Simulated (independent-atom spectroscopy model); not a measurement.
Peak areas are calculated for a homogeneous solid (computed cross sections, dipole angular factors, TPP-2M paths, tabulated binding energies of the elements, no chemical shifts). The TPP-2M gap parameter is set to 0, which shortens the paths if the solid is an insulator. At this photon energy non-dipole terms are ignored and TPP-2M is extrapolated. Listed are full shells bound by more than 14 eV, with kinetic energy above 150 eV and area above 1 % of the strongest (a doublet is listed only if both partners pass the cuts on binding and kinetic energy, and then whole if its stronger partner passes 1 %); Auger lines and the 2s levels of N, O and F are left out, and shallow levels are bands in real solids. Conditions: photon energy 5414.7 eV, 60° between source and analyser; density 6.036 g/cm³.

Q: Every element of the compound shows at least one peak. Which elements are present, and in what ratio?

```
binding energy (eV)  relative intensity
               20.1                 2.2
               21.6                 1.2
               38.9                 2.6
               47.3                 2.1
               50.5                 1.2
               73.5                 5.2
               81.4                 1.8
              122.9                 2.5
              134.2                 3.1
              136.0                 2.2
              270.0                18.6
              280.3                10.2
              307.2                 3.7
              311.9                 2.6
              358.7                16.8
              443.9                 6.5
              451.4                 4.7
              496.5                12.9
              521.3                 7.1
              532.0                14.3
              628.1                 8.8
              665.3                17.7
              703.2                 9.8
              827.2                10.7
             1940.0               100.0
             2007.0                54.0
             2216.0                66.3
             3004.0                51.3
             3146.0                27.1
             3412.0                21.6
             3730.0                54.3
             3938.0                27.3
             4238.0                16.7
```

In this model the signal per atom, relative to the largest, is 0.613 for the peak at 1940.0, 0.944 for the peak at 3004.0, 1.00 for the peak at 3730.0, 0.0437 for the peak at 532.0.

A: Sr₃InRhO₆. Assignments: 20.1 Sr 4p3/2, 21.6 Sr 4p1/2, 38.9 Sr 4s, 47.3 Rh 4p3/2, 50.5 Rh 4p1/2, 73.5 In 4p, 81.4 Rh 4s, 122.9 In 4s, 134.2 Sr 3d5/2, 136.0 Sr 3d3/2, 270.0 Sr 3p3/2, 280.3 Sr 3p1/2, 307.2 Rh 3d5/2, 311.9 Rh 3d3/2, 358.7 Sr 3s, 443.9 In 3d5/2, 451.4 In 3d3/2, 496.5 Rh 3p3/2, 521.3 Rh 3p1/2, 532.0 O 1s, 628.1 Rh 3s, 665.3 In 3p3/2, 703.2 In 3p1/2, 827.2 In 3s, 1940.0 Sr 2p3/2, 2007.0 Sr 2p1/2, 2216.0 Sr 2s, 3004.0 Rh 2p3/2, 3146.0 Rh 2p1/2, 3412.0 Rh 2s, 3730.0 In 2p3/2, 3938.0 In 2p1/2, 4238.0 In 2s. Intensity over signal per atom gives Sr 100.0/0.613 ≈ 160, Rh 51.3/0.944 ≈ 54, In 54.3/1.00 ≈ 54, O 14.3/0.0437 ≈ 330, in the ratio 3 : 1 : 1 : 6.
